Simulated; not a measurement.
input.yaml

```yaml
crystal:
  lattice:
    - [1.9455300252, 1.1709074588, 7.2900218704]
    - [-2.0058135741, 1.1537754386, 7.3093657711]
    - [-0.0449785391, -2.3014858468, 7.2960020437]
  atoms:
    - { symbol: K, position: [0.025969301, -0.0140147753, -0.00075868] }
    - { symbol: "Y", position: [0.4827125838, 0.508413791, 0.5038452963] }
    - { symbol: S, position: [0.2200239131, 0.2580784096, 0.2463426904] }
    - { symbol: S, position: [0.7712923095, 0.747520682, 0.7505731076] }
basis:
  ecutwfc: 420
kpoints:
  mp_grid: { grid: [9, 9, 9] }
hamiltonian:
  xc: pbesol
scf:
  occupations: { method: gaussian, width: 0.02 }
output:
  forces: true
  stress: true
  eigenvalues: true
```

Command:
```bash
dft run input.yaml --threads 1 --pin off --max-ram 1331MiB --backend cpu --events-out ev --progress --plain --runs-dir out
```

These are results of DFT PBEsol, scalar-relativistic, plane waves, PAW, not measurements.

Abridged output (final results; tables in files aren't shown):

```
SCF 1 converged in 7 iterations: F = -7088.322073 eV  dr2 = 1.51e-8
SCF converged after 7 iterations
Free energy (F): -7088.322073 eV
Harris-Foulkes:  -7088.322073 eV  (|F-HF|=7.13e-10)
Internal energy: -7088.322073 eV  (E = F + TS)
E sigma→0 (E₀):  -7088.322073 eV
Fermi energy:    6.734062 eV
--- Per-component energies (eV) ---
  E_band       = -217.232256
  E_kinetic    = 772.226252
  E_local      = -1393.708773  (includes V_loc(G=0)·N_el)
  E_nonlocal   = 121.396139
  E_hartree    = 457.718389
  E_xc         = -499.164231
  E_vxc        = -538.867761  (∫ρ·V_xc dr)
  E_paw        = -4703.417796  (= ΣΔE_a)
  E_vpaw       = -93.714936  (= ΣTr[D̂ρ^β])
  E_aug_tail   = 0.000002  (compensation charges beyond the density's cutoff)
  E_ewald      = -1843.752611
  E_core_change = 0.380557  (= ΣΔE_core)
  E_smearing   =  0.000000  (= −TS)
--- Forces (eV/Å), atoms counted from 1 ---
  atom   1  K     -0.18195074    -0.01871515    -0.46791042
  atom   2  Y      0.14092262     0.07398792     0.46090059
  atom   3  S      0.26334666     0.03540279    -1.46468952
  atom   4  S     -0.22232037    -0.09067691     1.47170537
--- Stress (GPa, compression-positive) ---
       -0.818841      -0.139980       1.045086
       -0.139980      -1.593915       0.356318
        1.045086       0.356318      -3.853139
  P = ⅓ Tr σ = -2.0886 GPa (-20.886 kbar)
--- Band table (eV; the first three rows and the last of 365) ---
  k-point 0: bands = ["-35.8533", "-22.5277", "-15.8825", "-15.7814", "-15.7648", "-6.5659", "-6.0430", "-6.0421", "-5.4858", "-4.3787", "2.7139", "4.4274", "4.5633", "5.4071", "5.7935", "5.8683", "8.8847", "9.0256", "9.2023", "9.7565"]
  k-point 1: bands = ["-35.8519", "-22.5244", "-15.8768", "-15.8015", "-15.7730", "-6.5355", "-6.1407", "-6.0492", "-5.3458", "-4.4245", "2.8612", "4.3048", "4.5448", "5.2246", "5.4264", "5.7219", "8.8421", "9.1509", "9.3769", "10.2014"]
  k-point 2: bands = ["-35.8484", "-22.5159", "-15.8636", "-15.8576", "-15.7867", "-6.4668", "-6.2914", "-6.0707", "-5.0789", "-4.5266", "3.2035", "3.9729", "4.3813", "4.5689", "5.2195", "5.4600", "8.5347", "9.6142", "9.8441", "10.6015"]
  k-point 364: bands = ["-35.8413", "-22.4993", "-15.9653", "-15.8326", "-15.8216", "-6.5962", "-6.1813", "-6.1150", "-4.8256", "-4.5603", "2.9798", "3.6637", "4.1928", "4.5782", "4.6213", "5.1294", "7.9056", "10.6930", "10.8079", "11.0276"]
```

Self-consistency was reached.

The PBEsol single point behind this (4 atoms in its input) took 33 s of wall time on one thread (processor not recorded). The program was a development build.
